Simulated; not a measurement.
**Calculated O-17 NMR of the central transition for K₂HS₂NO₆**

Cell: a computed structure from the Materials Project (it need not be an observed phase), taken as it stands.

Space group C2/c (No. 15); a = 12.7431, b = 7.7323, c = 7.2782 Å, β = 90.03°.

| site | Wyckoff | site symmetry | x | y | z |
| --- | --- | --- | --- | --- | --- |
| K | 8f | 1 | 0.1544 | 0.1366 | 0.8584 |
| H | 4e | 2 | 0.5000 | 0.9528 | 0.7500 |
| S | 8f | 1 | 0.5997 | 0.1779 | 0.8623 |
| N | 4e | 2 | 0.5000 | 0.0844 | 0.7500 |
| O13 | 8f | 1 | 0.5572 | 0.2695 | 0.0231 |
| O17 | 8f | 1 | 0.6665 | 0.0303 | 0.9077 |
| O21 | 8f | 1 | 0.6477 | 0.3000 | 0.7321 |

One atom of each set is listed; the run and its k-mesh use a cell of 24 atoms with edges of 7.45, 7.45, 7.28 Å.

Method: Kohn–Sham DFT, r2SCAN, plane waves and PAW, scalar-relativistic, 500 eV cutoff, Γ-centred 3×3×3 k-points, Fermi–Dirac smearing 0.02 eV.

O-17 has I = 5/2 and Q = -25.58 mb (Pyykkö 2018); at 18.8 T its Larmor frequency is ν₀ = 108.6 MHz. Only the quadrupole interaction is simulated: positions count from each site's isotropic chemical shift, and J coupling is left out, as are shift anisotropy and dipolar coupling, which fast spinning averages.

Question: What does the O-17 spectrum (fast magic-angle spinning) show for each site?

Answer: 

| site | first shell | C_Q (MHz) | η | P_Q (MHz) | δ_QIS (ppm) | breadth (kHz) |
| --- | --- | --- | --- | --- | --- | --- |
| O13 | 1 S at 1.47 Å; also 3 K at 2.83–3.32 Å | -8.32 | 0.13 | 8.35 | -35.5 | 8.58 |
| O17 | 1 S at 1.46 Å; also 3 K at 3.07–3.13 Å | -8.12 | 0.23 | 8.20 | -34.2 | 8.43 |
| O21 | 1 S at 1.47 Å; also 3 K at 2.76–2.90 Å | -8.17 | 0.18 | 8.21 | -34.3 | 8.38 |

δ_QIS = −(ν_Q²/30ν₀²)[I(I+1) − 3/4](1 + η²/3) × 10⁶ ppm with ν_Q = 3|C_Q|/[2I(2I−1)]; it falls as 1/B₀² in ppm, and the breadth as 1/B₀ in kHz.

At O13, O17 and O21 V_zz points along its bond to S (within 2°) in each case.

The largest force is 0.5 eV/Å, so the atoms aren't at the calculated equilibrium and relaxing them would move these values.

The run took 83 s of wall time (83 s of CPU time) and 1.6 GiB at its peak, on 1 thread of Arm Neoverse V1 (aarch64; 8 cores open to the job, memory cap 2.5 GiB, no GPU), a shared host with a load of 0.4 a core.
